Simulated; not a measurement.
# SnP under changes of volume

One of the cells (22.385 Å³/atom); the others are scaled copies at fixed shape and fractional positions:

```
CELL_PARAMETERS angstrom
-1.92034 1.92034 3.03504
1.92034 -1.92034 3.03504
1.92034 1.92034 -3.03504
ATOMIC_POSITIONS crystal
Sn 0.00061 0.00061 0.00000
P 0.57139 0.57139 0.00000
```

The cell comes from a database or a generator and needn't be the stable form of this composition.

```yaml
Program: an electronic-structure code
Functional: PBE
Potentials_or_basis: all-electron LAPW, scalar-relativistic
Cutoff: 247 eV (chosen from the basis error)
Basis_error_allowed: 0.0005 eV/atom
k_mesh: 10 × 10 × 10
Occupations: fermi-dirac, width 0.05 eV
Spin: no spin polarisation
```

```csv
volume (Å³/atom),energy over the lowest point (meV/atom),pressure (GPa),largest force (eV/Å)
21.042,35.62,6.9,0.304
21.489,?,?,?
21.937,8.24,3.1,0.182
22.385,1.99,1.5,0.125
22.832,0.00,0.0,0.072
23.280,1.79,-1.2,0.021
23.728,6.96,-2.4,0.027
```

Problem. What does the run at 21.489 Å³/atom give?

Solution. Energy over the lowest point 19.25 meV/atom; pressure 4.9 GPa; largest force 0.241 eV/Å.

Worked out: A Birch-Murnaghan fit of order 3 (a polynomial in V^(-2/3)) to the other rows has its minimum at 22.84 Å³/atom with B0 = V·E''(V) = 69 GPa and B' = 4.9 at fixed shape and positions, which overstates the stiffness. It gives 19.27 meV/atom at 21.489 Å³/atom, against the run's 19.25, and -dE/dV = 4.9 GPa, against 4.9.

Energies are extrapolated to zero smearing.

Timing: 7 timed runs behind this (PBE single point; inputs of 2 atoms) took 25 to 34 s of wall time each (median 28 s), on one thread of Intel Xeon Platinum 8488C (Sapphire Rapids). Launch command: `dft run input.yaml --threads 1 --pin off --max-ram 2560MiB --backend cpu --events-out ev --progress --plain --runs-dir out`. The hosts were shared, and the program was a development build.
